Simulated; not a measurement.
# CuO (P-1): further runs

One crystal, CuO, is run at these levels: LDA, PBE, PBEsol, RPBE, revPBE; tasks: relaxation of cell and atoms.

Program: an electronic-structure code. These are calculated values, not measurements. Logs are shortened: lines on timing, memory, paths and dates and some standing lists are left out, and cuts for length are marked.

### Step 1. The structure

The typed cell holds 4 atoms: a = 2.880 Å, b = 2.880 Å, c = 5.176 Å, α = 89.81°, β = 89.81°, γ = 89.22°.

The cell comes from a database or a generator and needn't be the stable form of this composition.

### Step 2. Relaxation of cell and atoms, LDA

input.yaml

```yaml
crystal:
  lattice:
    - [2.8795009639, 0.0, 0.0]
    - [0.039072758, 2.8792794796, 0.0]
    - [0.0174953863, 0.0172449008, 5.1763391994]
  atoms:
    - { symbol: Cu, position: [0.0, 0.5, 0.0] }
    - { symbol: Cu, position: [0.5, 0.0, 0.5] }
    - { symbol: O, position: [0.99842397, 0.00167178, 0.7498871] }
    - { symbol: O, position: [0.00157603, 0.99832822, 0.2501129] }
hamiltonian:
  xc: lda
  pseudopotentials: { kind: paw }
kpoints:
  mp_grid: { grid: [9, 9, 5] }
scf:
  occupations: { method: fermi_dirac, width: 0.05 }
output:
  forces: true
  stress: true
  eigenvalues: true
relax:
  f_tol: 0.01
  max_steps: 40
  cell: { stress_tol: 0.05 }
```

Potentials or basis: built-in PAW.

The run is started by

```sh
> dft run input.yaml --threads 2 --pin off --max-ram 5632MiB --backend cpu --events-out ev --progress --plain --runs-dir out
```

Output:

```text
Warning: RAYON_NUM_THREADS=2 ignored (pool sized by the plan → 2); use --threads N
Engine: dft, x86_64-unknown-linux-gnu
Pseudopotentials: kind: paw
Pseudopotential: Cu, paw, valence charge 19, recommended cutoff 420 eV (normal), Cu.paw
Pseudopotential: O, paw, valence charge 6, recommended cutoff 420 eV (normal), O.paw
Functional definition: SPW92
  exchange = slater_x
  correlation = pw_c
Crystal: 4 atoms, lattice volume = 42.916 Å³
Basis set: ecut = 420 eV, 827 PW (Γ)
Bands: 30, of which v1, the nominal top of the filled ones, is band 25 counted from 1 (24 counted from 0)
Symmetry: 2 space group operations
Space group: P-1 (ITA 2), of the structure as read, at distance tolerance 3.5e-5 Å
k-points: 203 of 405
Non-local potential: Cu, projectors of the file, l = 0: 3, l = 1: 2, l = 2: 3, l = 3: 1
Non-local potential: O, projectors of the file, l = 0: 2, l = 1: 2, l = 2: 1
PAW form: soft (Blöchl's): semilocal exchange-correlation on the pseudo side does not see the compensation charge
PAW frozen core: Cu, regenerated for the run's functional, and the local potential with it (the file was generated under x = pbe(κ = 0.804, μ = 0.2195149727645171), c = pbe(β = 0.06672455060314922))
PAW frozen core: O, regenerated for the run's functional, and the local potential with it (the file was generated under x = pbe(κ = 0.804, μ = 0.2195149727645171), c = pbe(β = 0.06672455060314922))
PAW one-centre angular grid: Cu, 590 points (default); XC on 64 Gauss nodes
PAW one-centre angular grid: O, 110 points (default); XC on 64 Gauss nodes
Initial density: superposition of atomic densities (neutral atoms: chi_scale 0, normalization atom), corrected by the library's trained network
Initial wavefunctions: pseudopotential atomic-orbital guess
Functional: x = slater, c = lda
SCF iter   1: F=—  HF=-14219.334719 eV  |F-HF|=—  |Δ(HF+E_count)|=         —  Δρ=2.30e-2  dr2=1.55e-1  ethr=1.77e-3  ⟨swp⟩=5.6  Hψ=21745  notcnv=0
preconditioner: auto → LDOS  [metal: Δε(μ)=0.058 eV  Ē_g=11.159 eV  σ=0.050 eV  W_gap=0.28  n_scr=16 (ndim 8)  ℏωp=33.1 eV  f_vac=0.037  D(μ)=2.20/eV (n_scr^D=16)  β→1.0]
SCF iter   2: F=—  HF=-14219.391083 eV  |F-HF|=—  |Δ(HF+E_count)|=   5.64e-2  Δρ=3.64e-2  dr2=2.96e-1  ethr=3.10e-4  ⟨swp⟩=2.6  Hψ=14003  notcnv=0  recentre
SCF iter   3: F=—  HF=-14219.288118 eV  |F-HF|=—  |Δ(HF+E_count)|=   1.03e-1  Δρ=5.04e-3  dr2=9.65e-3  ethr=3.10e-4  ⟨swp⟩=2.3  Hψ=11853  notcnv=0
SCF iter   4: F=—  HF=-14219.285799 eV  |F-HF|=—  |Δ(HF+E_count)|=   2.32e-3  Δρ=2.34e-3  dr2=1.57e-3  ethr=1.93e-5  ⟨swp⟩=2.5  Hψ=11081  notcnv=0
SCF iter   5: F=—  HF=-14219.285523 eV  |F-HF|=—  |Δ(HF+E_count)|=   2.76e-4  Δρ=6.27e-4  dr2=1.02e-4  ethr=3.14e-6  ⟨swp⟩=2.2  Hψ=8293  notcnv=0
SCF iter   6: F=—  HF=-14219.285506 eV  |F-HF|=—  |Δ(HF+E_count)|=   1.71e-5  Δρ=1.48e-4  dr2=5.71e-6  ethr=2.04e-7  ⟨swp⟩=2.0  Hψ=7766  notcnv=0
SCF iter   7: F=—  HF=-14219.285504 eV  |F-HF|=—  |Δ(HF+E_count)|=   2.28e-6  Δρ=3.56e-5  dr2=3.12e-7  ethr=1.14e-8  ⟨swp⟩=2.1  Hψ=8172  notcnv=0
SCF iter   8: F=-14219.285504 eV  HF=-14219.285504 eV  |F-HF|=5.30e-9  |Δ(HF+E_count)|=   2.14e-8  Δρ=5.39e-6  dr2=7.04e-9  ethr=2.00e-10  ⟨swp⟩=4.3  Hψ=21325  notcnv=0
SCF 1 converged in 8 iterations: F = -14219.285504 eV  dr2 = 7.04e-9
relax step   1: F+E_penalty+E_count = -14219.28550360 eV  Δ(F+E_penalty+E_count) = +0.000e0 eV  max|allowed force component| = 9.069e-3 eV/Å  Δτ_max = 0.0000 Å  P = -8.511 GPa  Ω = 42.916 Å³  (8 SCF iters, dr2 threshold 1.00e-7 eV, accepted)
Crystal: 4 atoms, lattice volume = 42.012 Å³
Basis set: ecut = 420 eV, 817 PW (Γ)
Initial density: handed on by an earlier stage of this run
Initial wavefunctions: those handed on with the density
iter 1 solved again at ethr=2.02e-5 eV; its pass at ethr=3.10e-3 eV (dr2=1.01e-2 eV) is discarded
SCF iter   1: F=—  HF=-14219.336281 eV  |F-HF|=—  |Δ(HF+E_count)|=         —  Δρ=5.94e-3  dr2=1.02e-2  ethr=2.02e-5  ⟨swp⟩=1.0  Hψ=27403  notcnv=0
preconditioner: auto → LDOS  [metal: Δε(μ)=0.061 eV  Ē_g=11.396 eV  σ=0.050 eV  W_gap=0.30  n_scr=16 (ndim 8)  ℏωp=33.4 eV  f_vac=0.028  D(μ)=2.26/eV (n_scr^D=18)  β→1.0]
[... 57 lines left out ...]
preconditioner: auto → LDOS  [metal: Δε(μ)=0.085 eV  Ē_g=11.595 eV  σ=0.050 eV  W_gap=0.40  n_scr=16 (ndim 8)  ℏωp=33.8 eV  f_vac=0.026  D(μ)=2.19/eV (n_scr^D=16)  β→1.0]
SCF iter   2: F=—  HF=-14219.346719 eV  |F-HF|=—  |Δ(HF+E_count)|=   6.99e-6  Δρ=1.59e-4  dr2=8.13e-6  ethr=1.04e-7  ⟨swp⟩=1.3  Hψ=7008  notcnv=0
SCF iter   3: F=—  HF=-14219.346717 eV  |F-HF|=—  |Δ(HF+E_count)|=   1.89e-6  Δρ=1.01e-4  dr2=2.50e-6  ethr=1.63e-8  ⟨swp⟩=2.5  Hψ=9380  notcnv=0
SCF iter   4: F=—  HF=-14219.346717 eV  |F-HF|=—  |Δ(HF+E_count)|=   1.05e-7  Δρ=6.90e-5  dr2=1.01e-6  ethr=5.00e-9  ⟨swp⟩=2.0  Hψ=10665  notcnv=0
SCF iter   5: F=-14219.346717 eV  HF=-14219.346717 eV  |F-HF|=3.13e-8  |Δ(HF+E_count)|=   4.28e-7  Δρ=1.09e-5  dr2=3.86e-8  ethr=7.83e-10  ⟨swp⟩=2.9  Hψ=22143  notcnv=0
SCF 7 converged in 5 iterations: F = -14219.346717 eV  dr2 = 3.86e-8
relax step   7: F+E_penalty+E_count = -14219.34671678 eV  Δ(F+E_penalty+E_count) = -4.276e-4 eV  max|allowed force component| = 1.968e-4 eV/Å  Δτ_max = 0.0008 Å  P = -0.007 GPa  Ω = 41.072 Å³  energy of the carried Pulay correction = +3.507e-4 eV  (5 SCF iters, dr2 threshold 3.91e-7 eV, accepted)
iter 1 solved again at ethr=8.52e-8 eV; its pass at ethr=3.10e-3 eV (dr2=4.26e-5 eV) is discarded
SCF iter   1: F=—  HF=-14219.346397 eV  |F-HF|=—  |Δ(HF+E_count)|=         —  Δρ=2.12e-5  dr2=3.76e-8  ethr=8.52e-8  ⟨swp⟩=3.0  Hψ=37468  notcnv=0
preconditioner: auto → LDOS  [metal: Δε(μ)=0.085 eV  Ē_g=11.596 eV  σ=0.050 eV  W_gap=0.40  n_scr=16 (ndim 8)  ℏωp=33.8 eV  f_vac=0.026  D(μ)=2.19/eV (n_scr^D=16)  β→1.0]
SCF iter   2: F=—  HF=-14219.346396 eV  |F-HF|=—  |Δ(HF+E_count)|=   1.15e-6  Δρ=1.31e-5  dr2=4.37e-8  ethr=7.51e-11  ⟨swp⟩=2.0  Hψ=11214  notcnv=0
SCF iter   3: F=—  HF=-14219.346396 eV  |F-HF|=—  |Δ(HF+E_count)|=   7.21e-9  Δρ=4.66e-6  dr2=6.79e-9  ethr=7.51e-11  ⟨swp⟩=2.1  Hψ=8212  notcnv=0
SCF iter   4: F=—  HF=-14219.346396 eV  |F-HF|=—  |Δ(HF+E_count)|=   1.99e-9  Δρ=7.93e-6  dr2=1.43e-8  ethr=1.36e-11  ⟨swp⟩=2.0  Hψ=11190  notcnv=0  recentre
SCF iter   5: F=—  HF=-14219.346396 eV  |F-HF|=—  |Δ(HF+E_count)|=   4.06e-9  Δρ=9.49e-7  dr2=2.29e-10  ethr=1.36e-11  ⟨swp⟩=2.0  Hψ=10380  notcnv=0
SCF iter   6: F=-14219.346396 eV  HF=-14219.346396 eV  |F-HF|=3.82e-11  |Δ(HF+E_count)|=  2.91e-11  Δρ=3.52e-7  dr2=3.08e-11  ethr=1.00e-12  ⟨swp⟩=3.0  Hψ=22964  notcnv=0
SCF 8 converged in 6 iterations: F = -14219.346396 eV  dr2 = 3.08e-11
relax step   8: F+E_penalty+E_count = -14219.34639556 eV  Δ(F+E_penalty+E_count) = +3.212e-4 eV  max|allowed force component| = 1.764e-4 eV/Å  Δτ_max = 0.0000 Å  P = -0.013 GPa  Ω = 41.072 Å³  stress off target by 3.07e-2 GPa  SCF on the basis re-selected at this cell (its energy is not comparable with the rows above)  (6 SCF iters)
basis re-selected at this cell: Δ(F+E_penalty+E_count) = +3.212e-4 eV, ΔP = -0.006 GPa vs the last step (what re-selecting the basis moved, of the pressure what is left beyond the Pulay correction that the steps carried, after the strain that the cell walked since its last selection, with what the two solves' SCF thresholds leave and, on support functions, any second-order correction that the steps lacked; it is no measure of the basis error at this ecutwfc). This SCF's stress stands 3.07e-2 GPa from its target on what of the cell is left free (relax.cell.stress_tol is 5.00e-2 GPa) and its largest allowed force component is 1.76e-4 eV/Å (relax.f_tol is 1.00e-2 eV/Å): within both
SCF converged after 6 iterations
Free energy (F): -14219.346396 eV
Harris-Foulkes:  -14219.346396 eV  (|F-HF|=3.82e-11)
Internal energy: -14219.327834 eV  (E = F + TS)
E sigma→0 (E₀):  -14219.337115 eV
Entropy (-TS):   -0.018561 eV (-4.640 meV/atom)
Fermi energy:    11.860857 eV
--- Per-component energies (eV) ---
  E_band       = -884.748316
  E_kinetic    = 943.813093
  E_local      = -9879.645782  (includes V_loc(G=0)·N_el)
  E_nonlocal   = 886.483692
  E_hartree    = 4272.217692
  E_xc         = -321.542454
  E_vxc        = -415.407752  (∫ρ·V_xc dr)
  E_paw        = -3473.874839  (= ΣΔE_a)
  E_vpaw       = -964.432613  (= ΣTr[D̂ρ^β])
  E_aug_tail   = 0.005408  (compensation charges beyond the density's cutoff)
  E_ewald      = -6647.877807
  E_core_change = 1.093163  (= ΣΔE_core)
  E_smearing   = -0.018561  (= −TS)
  E_closure    = -0.000000  (closes the sum)
  Σ components = -14219.346396   (vs F -14219.346396, Δ=0.00e0)
--- Forces (eV/Å), atoms counted from 1 ---
  atom   1  Cu     0.00000000     0.00000000     0.00000000
  atom   2  Cu     0.00000000     0.00000000     0.00000000
  atom   3  O      0.00000988     0.00010190    -0.00017638
  atom   4  O     -0.00000988    -0.00010190     0.00017638
  max |Σ_I F_I| component: 0.00e0 eV/Å
--- Stress (GPa, compression-positive) ---
       -0.011073      -0.015188      -0.005461
       -0.015188      -0.006872      -0.006409
       -0.005461      -0.006409      -0.019840
  P = ⅓ Tr σ = -0.0126 GPa (-0.126 kbar)
--- Band table (eV; the first three rows and the last of 203) ---
  k-point 0: bands = ["-100.2670", "-100.2664", "-58.2078", "-58.2077", "-58.1636", "-58.1551", "-57.8739", "-57.8738", "-8.3897", "-6.8107", "2.8858", "5.8386", "5.8429", "7.6567", "8.0455", "8.0461", "8.1585", "8.5393", "9.0221", "9.2288", "9.2305", "9.2632", "9.3657", "9.7683", "12.5945", "12.5997", "13.4808", "17.9559", "19.3957", "25.2974"]
  k-point 1: bands = ["-100.2670", "-100.2665", "-58.2078", "-58.2077", "-58.1628", "-58.1559", "-57.8739", "-57.8738", "-8.2667", "-6.9999", "3.3212", "5.8548", "5.8584", "7.4786", "7.8420", "7.8423", "7.9084", "8.1563", "9.2075", "9.2729", "9.3558", "9.5651", "9.5672", "9.6659", "12.4036", "12.4082", "13.9854", "17.1233", "20.5883", "25.4091"]
  k-point 2: bands = ["-100.2668", "-100.2666", "-58.2078", "-58.2076", "-58.1607", "-58.1581", "-57.8739", "-57.8738", "-7.9234", "-7.4457", "4.4769", "5.8843", "5.8857", "6.0259", "7.6079", "7.6081", "7.9759", "8.1116", "9.2984", "9.3085", "9.3301", "9.4567", "10.0878", "10.0893", "12.0228", "12.0252", "14.9910", "16.0449", "22.5946", "24.7096"]
  k-point 202: bands = ["-100.2659", "-100.2655", "-58.2250", "-58.2089", "-58.1583", "-58.1568", "-57.8877", "-57.8743", "-7.5221", "-6.6994", "4.2303", "4.3725", "5.6066", "5.8761", "7.1413", "7.3468", "8.4463", "8.9385", "9.0281", "9.2149", "9.4012", "9.6483", "9.8578", "10.1702", "11.7723", "12.3562", "15.7106", "17.4890", "19.7572", "22.6165"]
--- Relaxed structure (6 steps of the walk, 6 accepted, 2 SCFs on fresh bases) ---
  F+E_penalty+E_count = -14219.34639556 eV   max|allowed force component| = 1.764e-4 eV/Å   (the final SCF, on the basis selected at the relaxed cell)
  cell:  # Å, volume = 41.0720 Å³
    - [2.854350352188422, -0.016591077644991712, -0.004074789475155076]
    - [0.022141680780771642, 2.8542547184649134, -0.004059729150620039]
    - [0.009918162357791298, 0.009796427139979042, 5.041081546725089]
  atoms:
    - { symbol: Cu, position: [4.614211980167801e-19, 0.5, 0.0] }
    - { symbol: Cu, position: [0.49999999999999994, 2.168404344971009e-19, 0.5] }
    - { symbol: O, position: [0.9997928413489974, 0.00020364032281609346, 0.7500004706927249] }
    - { symbol: O, position: [0.00020715865100244893, 0.9997963596771838, 0.249999529307275] }
```

Wall time 16 s (2 threads of AMD EPYC 9R45 (Zen 5), shared host); peak memory 0.54 GiB.

What came out:

```yaml
Free_energy: -14219.3464 eV
Relaxed_volume: 10.27 Å³/atom
Relaxed_cell: a = 2.854 Å, b = 2.854 Å, c = 5.041 Å, α = 89.97°, β = 89.97°, γ = 89.89°
Space_group_after_relaxing_to_0.05_Å: P4_2/mmc (No. 131)
Energy_gained_by_relaxing: 15.2 meV/atom
Ionic_steps: 8
Pressure_after_relaxing: 0.0 GPa
Band_gap_on_the_k_mesh: none (metal or under the smearing width)
```

Step by step:
```tsv
step	energy change (eV)	largest force (eV/Å)	volume (Å³)
1	0.0000	0.0148	42.92
2	-0.0489	0.0106	42.01
3	-0.0692	0.0037	41.05
4	-0.0690	0.0020	41.11
5	-0.0689	0.0003	41.13
6	-0.0608	0.0003	41.13
7	-0.0612	0.0002	41.07
8	-0.0609	0.0002	41.07
```

Final structure:
```yaml
crystal:
  lattice:
    - [2.85435, -0.01659, -0.00407]
    - [0.02214, 2.85425, -0.00406]
    - [0.00992, 0.00980, 5.04108]
  atoms:
    - { symbol: Cu, position: [0.00000, 0.50000, 0.00000] }
    - { symbol: Cu, position: [0.50000, 0.00000, 0.50000] }
    - { symbol: O, position: [0.99979, 0.00020, 0.75000] }
    - { symbol: O, position: [0.00021, 0.99980, 0.25000] }
```

Levels at points of the mesh, in eV from the Fermi level:
```
           k point  band 22  band 23  band 24  band 25  band 26  band 27  band 28  band 29
(0.00, 0.00, 0.00)    -2.60    -2.50    -2.09     0.73     0.74     1.62     6.10     7.53
```

Caveat: the plane-wave basis is chosen anew once the cell has moved, so the energies of steps on either side of that aren't comparable; the pressure holds a Pulay correction of +0.9 GPa for the finite cutoff; the run has no spin polarisation; semilocal functionals often make such compounds metallic where correlation or magnetic order opens a gap, which also shifts bond lengths; the PAW data sets come from PBE, with cores solved anew for the run's functional, which leaves a small shift of forces and pressure.

(Continued in part 2 of 2.)
